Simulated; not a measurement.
Debugging a convergence test of the plane-wave cutoff of AlAs, space group Fm-3m (unnamed code through its Python package).

`alas.extxyz`
```text
2
Lattice="0.0 2.648456 2.648456 2.648456 0.0 2.648456 2.648456 2.648456 0.0" Properties=species:S:1:pos:R:3 pbc="T T T"
Al    2.64845600    2.64845600    2.64845600
As    0.00000000    0.00000000    0.00000000
```

`ecut_alas.py`
```python
"""Convergence of AlAs with the plane-wave cutoff."""

import dft as az
from tabulate import tabulate

xtal = az.Crystal.from_extxyz("alas.extxyz")

model = (
    xtal.calculation()
    .kpoints(mesh=(6, 6, 6))
    .scf(tolerance=1e-08, max_iterations=60, extra_bands=6)
    .functional(az.Functional.LDA)
    .occupations("fixed")
    .mixing("broyden", beta=0.5)
    .band_table()
)

rows = []
for value in [250, 300, 350, 400, 450]:
    summary = model.basis(value).run().report
    rows.append((value, summary["free_energy_ev"] / len(summary["lattice"]["sites"]), summary["n_iterations"], summary["gap_by_band_count_ev"], summary["n_pw"]))

print(tabulate(rows, headers=["cutoff (eV)", "F/atom (eV)", "iterations", "gap by band count (eV)", "plane waves"], floatfmt=".4f", tablefmt="simple"))

# the last row is the reference
for row in rows[:-1]:
    shift = 1000 * (row[1] - rows[-1][1])
    print(f"{row[0]}: {shift:+.2f} meV/atom" + ("  (within 5 meV)" if abs(shift) < 5 else ""))
```

```console
$ python ecut_alas.py
DeckWarning: basis.ecutwfc = 250 eV is below the records' recommended 420 eV, and the density's cutoff is lower with it unless basis.ecutrho_ratio is high enough to keep the records' density cutoff: compare with a run at a higher cutoff
RunWarning: iter 1: σ=0 fill of 9 bands saw a band overlap (occupied 9.3589 eV > unoccupied 6.9358 eV) — on an unconverged iterate often a transient of an unconverged empty band; one that stands at the close is told there (band_overlap_at_count); if the run fails to converge, the spectrum is likely genuinely metallic [...]
RunWarning: the bands overlap at the fill by count (9 filled at each k-point of a channel): the highest filled level, 9.420220 eV at k-index 8, stands 2.5592 eV over the lowest empty one, 6.861024 eV at k-index 12, so that a fill of the lowest levels lies lower and no gap is reported. A metal, or a carrier in a host's [...]
DeckWarning: basis.ecutwfc = 300 eV is below the records' recommended 420 eV, and the density's cutoff is lower with it unless basis.ecutrho_ratio is high enough to keep the records' density cutoff: compare with a run at a higher cutoff
DeckWarning: basis.ecutwfc = 350 eV is below the records' recommended 420 eV, and the density's cutoff is lower with it unless basis.ecutrho_ratio is high enough to keep the records' density cutoff: compare with a run at a higher cutoff
DeckWarning: basis.ecutwfc = 400 eV is below the records' recommended 420 eV, and the density's cutoff is lower with it unless basis.ecutrho_ratio is high enough to keep the records' density cutoff: compare with a run at a higher cutoff
  cutoff (eV)    F/atom (eV)    iterations    gap by band count (eV)    plane waves
-------------  -------------  ------------  ------------------------  -------------
          250     -2643.0228             7                   -2.5592            331
          300     -2643.3623             6                   -2.5551            411
          350     -2643.4043             7                   -2.5480            537
          400     -2643.4091             6                   -2.5468            645
          450     -2643.4100             6                   -2.5464            821
250: +387.13 meV/atom
300: +47.66 meV/atom
350: +5.63 meV/atom
400: +0.83 meV/atom  (within 5 meV)
```
(Warnings from the package without file and line, shortened, repeats left out.)

The script ran to its end, but the result can't be trusted. Why?

The fault: fixed occupations, though the bands overlap at this level of theory. The change:

```diff
--- before
+++ after
@@ -12,5 +12,4 @@
     .functional(az.Functional.LDA)
-    .occupations("fixed")
+    .occupations("fermi_dirac", width=0.1)
     .mixing("broyden", beta=0.5)
-    .band_table()
 )
@@ -20,5 +19,5 @@
     summary = model.basis(value).run().report
-    rows.append((value, summary["free_energy_ev"] / len(summary["lattice"]["sites"]), summary["n_iterations"], summary["gap_by_band_count_ev"], summary["n_pw"]))
+    rows.append((value, summary["free_energy_ev"] / len(summary["lattice"]["sites"]), summary["n_iterations"], summary["n_pw"]))
 
-print(tabulate(rows, headers=["cutoff (eV)", "F/atom (eV)", "iterations", "gap by band count (eV)", "plane waves"], floatfmt=".4f", tablefmt="simple"))
+print(tabulate(rows, headers=["cutoff (eV)", "F/atom (eV)", "iterations", "plane waves"], floatfmt=".4f", tablefmt="simple"))
```

With that change:

```console
$ python ecut_alas.py
DeckWarning: basis.ecutwfc = 250 eV is below the records' recommended 420 eV, and the density's cutoff is lower with it unless basis.ecutrho_ratio is high enough to keep the records' density cutoff: compare with a run at a higher cutoff
DeckWarning: basis.ecutwfc = 300 eV is below the records' recommended 420 eV, and the density's cutoff is lower with it unless basis.ecutrho_ratio is high enough to keep the records' density cutoff: compare with a run at a higher cutoff
DeckWarning: basis.ecutwfc = 350 eV is below the records' recommended 420 eV, and the density's cutoff is lower with it unless basis.ecutrho_ratio is high enough to keep the records' density cutoff: compare with a run at a higher cutoff
DeckWarning: basis.ecutwfc = 400 eV is below the records' recommended 420 eV, and the density's cutoff is lower with it unless basis.ecutrho_ratio is high enough to keep the records' density cutoff: compare with a run at a higher cutoff
  cutoff (eV)    F/atom (eV)    iterations    plane waves
-------------  -------------  ------------  -------------
          250     -2643.1404             7            331
          300     -2643.4810             6            411
          350     -2643.5228             6            537
          400     -2643.5276             6            645
          450     -2643.5284             6            821
250: +387.99 meV/atom
300: +47.37 meV/atom
350: +5.63 meV/atom
400: +0.79 meV/atom  (within 5 meV)
```
(Warnings from the package without file and line.)

Notes:
- The mesh is modest for a metal, so energies can be off by several to tens of meV an atom and pressures by half a GPa or more; differences at equal mesh fare better.
- This cell is a computed structure, which may not be the phase found in nature.
- Shifts are counted from the last row, which is itself no proven limit.
- Finished in 2.5 s on 1 thread of Arm Neoverse V2 (shared host), peak memory 0.32 GiB.

(Lines on the test bed's own set-up are left out of the output.)
